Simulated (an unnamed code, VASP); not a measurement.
One calculation of Mg3Sb, two programs

Contents of INCAR:

```
SYSTEM = Mg3Sb
PREC = Accurate
ENCUT = 600
EDIFF = 1E-7
ISMEAR = -1
SIGMA = 0.05
LREAL = .FALSE.
LASPH = .TRUE.
NELM = 80
ALGO = Fast
ISIF = 3
LWAVE = .FALSE.
LCHARG = .FALSE.
GGA = RE
IBRION = 2
NSW = 40
EDIFFG = -0.01
```

File KPOINTS:

```
regular mesh
0
G
  5 5 5
  0 0 0
```

POSCAR

```
Mg3Sb
1.0
    0.0000000000      3.6508170000      3.6508170000
    3.6508170000      0.0000000000      3.6508170000
    3.6508170000      3.6508170000      0.0000000000
Sb Mg
1 3
Direct
    0.5000000000      0.5000000000      0.5000000000
    0.7500000000      0.7500000000      0.7500000000
    0.2500000000      0.2500000000      0.2500000000
    0.0000000000      0.0000000000      0.0000000000
```

The input input.yaml:

```yaml
crystal:
  lattice:
    - [0.0, 3.650817, 3.650817]
    - [3.650817, 0.0, 3.650817]
    - [3.650817, 3.650817, 0.0]
  atoms:
    - { symbol: Sb, position: [0.5, 0.5, 0.5] }
    - { symbol: Mg, position: [0.75, 0.75, 0.75] }
    - { symbol: Mg, position: [0.25, 0.25, 0.25] }
    - { symbol: Mg, position: [0.0, 0.0, 0.0] }
hamiltonian:
  xc: revpbe
  pseudopotentials: { kind: paw }
kpoints:
  mp_grid: { grid: [5, 5, 5] }
scf:
  occupations: { method: fermi_dirac, width: 0.05 }
output:
  forces: true
  stress: true
  eigenvalues: true
  write_density: true
  write_potential: true
  elf: true
  volumetric_format: npy
relax:
  f_tol: 0.01
  max_steps: 40
  cell: { stress_tol: 0.05 }
```

The cell comes from a database or a generator and needn't be the stable form of this composition.

Alike in both runs: task relaxation of cell and atoms; functional revPBE; k mesh 5 × 5 × 5; occupations fermi-dirac, width 0.05 eV; no spin polarisation.

|  | VASP | unnamed code |
| --- | --- | --- |
| version | VASP 6.6.1 | unnamed code |
| potentials or method | VASP PAW PBE potentials, release 64 (Sb, Mg) | unnamed-code PAW |
| plane-wave cutoff (eV) | 600 | 420 |
| valence electrons in the cell | 11 | 45 |

The unnamed code gave:

| Property | Result |
| --- | --- |
| gap on the k mesh at the Fermi level, each at its own relaxed structure (eV) | none |
| relaxed volume (Å³/atom) | 24.69 |
| relaxed cell length with the largest relative difference (Å) | 5.188 |

Q: Which values does VASP return?

A: gap on the k mesh at the Fermi level, each at its own relaxed structure (eV): none; relaxed volume (Å³/atom): 24.59; relaxed cell length with the largest relative difference (Å): 5.181.

A gap of «none» marks a metal or a gap that the smearing closes. The two sets of potentials don't hold the same shells in valence.

Caveats: the PAW data sets were made with another functional, which shifts forces and pressure a little (VASP); the plane-wave basis is chosen anew once the cell has moved, so the energies of steps on either side of that aren't comparable (unnamed code); the PAW data sets come from PBE, with cores solved anew for the run's functional, which leaves a small shift of forces and pressure (unnamed code). The runs have no spin-orbit coupling, so splittings on Sb are missing.

Run times:

- unnamed code: 6 s of wall time on 2 threads of an Intel Xeon Platinum 8259CL (Skylake/Cascade Lake), started by `dft run input.yaml --threads 2 --pin off --max-ram 5632MiB --backend cpu --events-out ev --progress --plain --runs-dir out`.

Each run was timed once on a host shared with other jobs, which can slow it. The unnamed code's time covers its whole relaxation, of 4 steps. The unnamed code was a development build. These times show the scale of the cost.
